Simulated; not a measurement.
Gradients around a point defect in Al2O3 with boron replacing Al

Defect: boron replacing Al, neutral cell, 40 atoms; a supercell of Al2O3 (corundum type, R-3c) built from a refined structure from the COD, with the ions relaxed around the defect (PBE).

Space group R3:H (No. 146); a = 9.5210, c = 12.9956 Å, γ = 120.00°.

| site | Wyckoff | site symmetry | x | y | z |
| --- | --- | --- | --- | --- | --- |
| B | 3a | 3. | 0.0000 | 0.0000 | 0.4121 |
| Al2 | 9b | 1 | 0.1683 | 0.8329 | 0.6856 |
| Al5 | 3a | 3. | 0.0000 | 0.0000 | 0.1584 |
| Al6 | 9b | 1 | 0.1656 | 0.8316 | 0.4823 |
| Al9 | 3a | 3. | 0.0000 | 0.0000 | 0.6499 |
| Al10 | 9b | 1 | 0.8341 | 0.1602 | 0.3099 |
| Al13 | 3a | 3. | 0.0000 | 0.0000 | 0.8534 |
| Al14 | 9b | 1 | 0.8274 | 0.1636 | 0.5181 |
| O17 | 9b | 1 | 0.8204 | 0.9863 | 0.5833 |
| O18 | 9b | 1 | 0.3180 | 0.4858 | 0.5828 |
| O19 | 9b | 1 | 0.1632 | 0.1572 | 0.2387 |
| O20 | 9b | 1 | 0.3196 | 0.9905 | 0.5814 |
| O29 | 9b | 1 | 0.1521 | 0.0071 | 0.4174 |
| O30 | 9b | 1 | 0.6873 | 0.5246 | 0.4131 |
| O31 | 9b | 1 | 0.8456 | 0.8454 | 0.7502 |
| O32 | 9b | 1 | 0.6822 | 0.0098 | 0.4125 |

One atom of each set is listed; the run and its k-mesh use a cell of 40 atoms with edges of 7.00, 7.00, 7.00 Å.

Method: Kohn–Sham DFT, PBE, plane waves and PAW (field gradients read without the response of the frozen cores, which leaves them typically 4 to 6 % off), scalar-relativistic, 420 eV cutoff, Γ-centred 4×4×4 k-points, Fermi–Dirac smearing 0.01 eV.

V_zz is the principal component of the electric field gradient with the largest magnitude, η = (V_xx − V_yy)/V_zz and C_Q = eQV_zz/h.

Moments used: Q(11B) = 40.59 mb; Q(17O) = -25.58 mb; Q(27Al) = 146.6 mb.

**Question.** What gradients do the nuclei at and around the defect feel?

**Answer.** The run is not spin-polarised.

```csv
site,atoms alike,distance (Å),V_zz (10²¹ V/m²),η,C_Q (MHz)
B,1,0.00,2.84,0.00,2.79
O29,3,1.42,7.79,0.44,-4.82
O19,3,2.72,-5.53,0.55,3.42
O17,3,2.77,-4.35,0.57,2.69
Al6,3,2.90,1.18,0.51,4.17
Al10,3,3.00,-2.43,0.78,-8.60
O32,3,3.07,-4.66,0.45,2.88
Al9,1,3.09,0.39,0.00,1.37
Al14,3,3.10,1.23,0.82,4.36
O18,3,4.63,-3.78,0.41,2.34
Al13,1,5.67,0.84,0.00,2.99
```

The nearest sites are listed, then the nearest (where missing) and the farthest of each element: 11 of 16 sites, with |V_zz| up to 4.42 on the others.

In the pure host the sites of Al and O aren't cubic and carry a gradient already, which isn't given here, so their values aren't the defect's effect alone.

The impurity has 3 O at 1.42 Å. It stands 0.8 Å off the host's site.

The defect repeats with the cell of 40 atoms, so it feels its images. O18 and Al13 lie about as near to a second image as to the first, so V_zz and η there (zeros too) aren't those beside a lone defect. The relaxation keeps the site symmetry 3 of the start, so the impurity can move only along its axis; a start off the site could end lower. The cell keeps the host's lattice, and with the defect in it the PBE pressure is 6 GPa.

The relaxation (12 steps) took 94 s of wall time (6 min of CPU time) and 1.6 GiB at its peak, on 4 threads of Intel Xeon 6975P-C (Granite Rapids) (x86_64; 16 cores open to the job, memory cap 8.0 GiB, no GPU), a shared host with a load of 0.7 a core.
